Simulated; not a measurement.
MnSe:

```xyz
2
Lattice="0.0000 2.9100 2.9100 2.9100 0.0000 2.9100 2.9100 2.9100 0.0000" Properties=species:S:1:pos:R:3 pbc="T T T"
Se    4.3650    4.3650    4.3650
Mn    0.0000    0.0000    0.0000
```

Base run:

* Program: an electronic-structure code
* Functional: LDA
* Potentials or basis: built-in PAW
* Cutoff: 420 eV
* Density cutoff: 1680 eV
* k mesh: 8 × 8 × 8
* Occupations: fermi-dirac, width 0.05 eV
* Spin: collinear spin, ferromagnetic start
* Starting moments: [0.0, 4.0] μB
* Hubbard terms: Mn d U = 4 eV

Its results: band gap on the k mesh 0.69 eV, direct; pressure 1.5 GPa; net moment 5.00 μB per cell; site moments Se +0.05; Mn +4.39 μB.

Problem. The run is repeated on the same cell with these changes: hubbard terms from Mn d U = 4 eV to Mn d U = 1 eV. What comes out?

Solution. Band gap on the k mesh none (metal or under the smearing width); pressure -1.1 GPa; net moment 4.95 μB per cell; site moments Se +0.10; Mn +4.25 μB.

Caveats: the magnetic or orbital state may not be the lowest; a cell with one magnetic atom can't hold antiferromagnetic order, which such compounds often take; the PAW data sets come from PBE, with cores solved anew for the run's functional, which leaves a small shift of forces and pressure; the density of states is complete only up to the lowest level of the last band computed.

A k mesh can miss the band edges.

Not every run made on this cell is shown here.

Timing: of two timed runs behind this (inputs of 2 atoms), the shorter took 8.3 s of wall time and the longer 8.7 s, on 2 threads of Arm Neoverse V2. Launch command: `dft run input.yaml --threads 2 --pin off --max-ram 5632MiB --backend cpu --events-out ev --progress --plain --runs-dir out`. The hosts were shared, and the program was a development build.
